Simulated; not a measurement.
Crystal: CsCo2S2.

```
Cs Co S
1.0
    -1.88287    1.88287    7.36798
     1.88287   -1.88287    7.36798
     1.88287    1.88287   -7.36798
Cs Co S
1 2 2
Direct
  0.00000 0.00000 0.00000
  0.25000 0.75000 0.50000
  0.75000 0.25000 0.50000
  0.65654 0.65654 0.00000
  0.34346 0.34346 0.00000
```

The cell comes from a database or a generator and needn't be the stable form of this composition.

| Quantity | Value |
| --- | --- |
| Program | unnamed code |
| Task | single point |
| Functional | PBE |
| Potentials or basis | built-in PAW |
| Cutoff | 420 eV (not typed: the program's choice for these potentials) |
| k mesh | 10 × 10 × 10 |
| Occupations | fermi-dirac, width 0.05 eV |
| Spin | collinear spin, ferromagnetic start |
| Starting moments | [0.0, 2.0, 2.0, 0.0, 0.0] μB |

On this cell: pressure -2.2 GPa; largest force 0.799 eV/Å; net moment 4.05 μB per cell; site moments Cs +0.02; Co +1.78; S +0.13 μB; band gap on the k mesh none (metal or under the smearing width).

The same run follows on a disturbed copy (atoms moved at random, drawn with an rms of 0.05 Å):

```
Cs Co S
1.0
    -1.88287    1.88287    7.36798
     1.88287   -1.88287    7.36798
     1.88287    1.88287   -7.36798
Cs Co S
1 2 2
Direct
  0.00590 0.00637 0.00971
  0.24881 0.75061 0.50860
  0.75366 0.24086 0.49182
  0.66025 0.65675 0.00116
  0.35761 0.34149 0.00214
```

**Question.** What does the disturbed cell give?

**Answer.** The energy (extrapolated to zero smearing) moves by +17.7 meV/atom; pressure -2.1 GPa; largest force 1.225 eV/Å; net moment 4.20 μB per cell; site moments Cs +0.02; Co +1.81, +1.85; S +0.12, +0.16 μB; band gap on the k mesh none (metal or under the smearing width).

Forces on the atoms (eV/Å):
```
Cs  -0.049  0.007 -0.005
Co  -0.185 -0.010  0.562
Co   0.215  0.085  0.078
S   -0.102  0.039  0.578
S    0.121 -0.120 -1.213
```

Stress tensor (GPa, compression positive):
```
-1.58  0.00  0.38
 0.00 -1.30 -0.23
 0.38 -0.23 -3.47
```

Timing: of two timed runs behind this (PBE single point; inputs of 5 atoms), the shorter took 47 s of wall time and the longer 7.8 min, on 2 threads of Arm Neoverse V1. Launch command: `dft run input.yaml --threads 2 --pin off --max-ram 5120MiB --backend cpu --events-out ev --progress --plain --runs-dir out`. The hosts were shared, so the times are rough. The program was a development build.
